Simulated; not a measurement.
CdS:

```
Cd S
1.0
     0.00000    2.75324    2.75324
     2.75324    0.00000    2.75324
     2.75324    2.75324    0.00000
Cd S
1 1
Direct
  0.00000 0.00000 0.00000
  0.50000 0.50000 0.50000
```

Measurements of this composition are mostly on another form, of space group No. 186.

* Program: an electronic-structure code
* Task: relaxation of cell and atoms
* Functional: RPBE
* Dispersion: D3(BJ)
* Potentials or basis: built-in PAW
* Cutoff: 420 eV (not typed: the program's choice for these potentials)
* k mesh: 8 × 8 × 8
* Occupations: fermi-dirac, width 0.05 eV
* Spin: no spin polarisation

At the start: volume 20.87 Å³/atom.

Q: How do energy, volume and symmetry change on relaxing?

A: It ends after 6 steps and the volume is 17.48 Å³/atom (-16.3 %); space group Fm-3m (No. 225, to 0.05 Å).

Step by step:
```csv
step,energy change (eV),largest force (eV/Å),volume (Å³)
1,0.0000,0.0000,41.74
2,-0.3301,0.0000,35.93
3,-0.3384,0.0000,34.57
4,-0.3397,0.0000,34.97
5,-0.3397,0.0000,34.95
6,-0.3376,0.0000,34.95
```

Final structure:
```xyz
2
Lattice="0.0000 2.5951 2.5951 2.5951 0.0000 2.5951 2.5951 2.5951 0.0000" Properties=species:S:1:pos:R:3 pbc="T T T"
Cd    0.0000    0.0000    0.0000
S     2.5951    2.5951    2.5951
```

Caveat: the volume moved by over 15 %; the plane-wave basis is chosen anew once the cell has moved, so the energies of steps on either side of that aren't comparable; the PAW data sets come from PBE, with cores solved anew for the run's functional, which leaves a small shift of forces and pressure.

Run time: the RPBE+D3(BJ) cell relaxation behind this (2 atoms in its input) took 4.7 s of wall time on 2 threads of Arm Neoverse V1, with a peak memory of 0.31 GiB. Command: `dft run input.yaml --threads 2 --pin off --max-ram 5632MiB --backend cpu --events-out ev --progress --plain --runs-dir out`. The host was shared, and the program was a development build.
